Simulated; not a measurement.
# Where the states of RbCaH₃ lie

```
Rb Ca H
1.0
     4.54700    0.00000    0.00000
     0.00000    4.54700    0.00000
     0.00000    0.00000    4.54700
Rb Ca H
1 1 3
Cartesian
  0.0000 0.0000 0.0000
  2.2735 2.2735 2.2735
  0.0000 2.2735 2.2735
  2.2735 0.0000 2.2735
  2.2735 2.2735 0.0000
```

The cell is COD entry 1538967, as deposited and not checked against the literature; nothing was relaxed.

Computed with an electronic-structure code, DFT, PBE, all-electron LAPW, scalar-relativistic.

The runs use a Γ-centred 5×5×5 k mesh, Fermi–Dirac smearing of 0.02 eV, basis error target 1 meV/atom, no spin polarisation.

States per eV and cell, averaged over 0.4 eV, from -2.6 to 4.0 eV, with energies (bin centres) from the valence-band top; empty bins are left out. The partial columns, the largest 4 alone, are projections on Löwdin-orthogonalised atomic shells (those that the program's projection atoms carry: the occupied ones and, for some elements, an empty d or f shell; other empty shells have no column), summed over atoms of an element. Weights on diffuse s and p shells depend on that basis and aren't pure angular character.

| E (eV) | total | H 1s | Rb 5s | Ca 4s | Rb 4p |
| --- | --- | --- | --- | --- | --- |
| -2.5 | 0.07 | 0.03 | 0.02 | 0.02 | 0.00 |
| -2.1 | 0.48 | 0.22 | 0.11 | 0.12 | 0.01 |
| -1.7 | 0.99 | 0.55 | 0.14 | 0.25 | 0.03 |
| -1.3 | 2.00 | 1.30 | 0.12 | 0.48 | 0.05 |
| -0.9 | 1.15 | 0.85 | 0.03 | 0.23 | 0.02 |
| -0.5 | 1.27 | 1.04 | 0.12 | 0.05 | 0.01 |
| -0.1 | 9.03 | 8.21 | 0.22 | 0.01 | 0.04 |
| 3.5 | 0.11 | 0.00 | 0.06 | 0.00 | 0.00 |
| 3.9 | 1.11 | 0.03 | 0.61 | 0.01 | 0.00 |

Task: Which of the resolved shells contributes most in the top eV of the valence band?

Result: H 1s, with 89 % of all states there; Rb 5s follows with 3 %.

Run time: the run behind this (5 atoms in its input) took 6.4 s (wall time) on 2 threads (processor not recorded). The program was a development build.
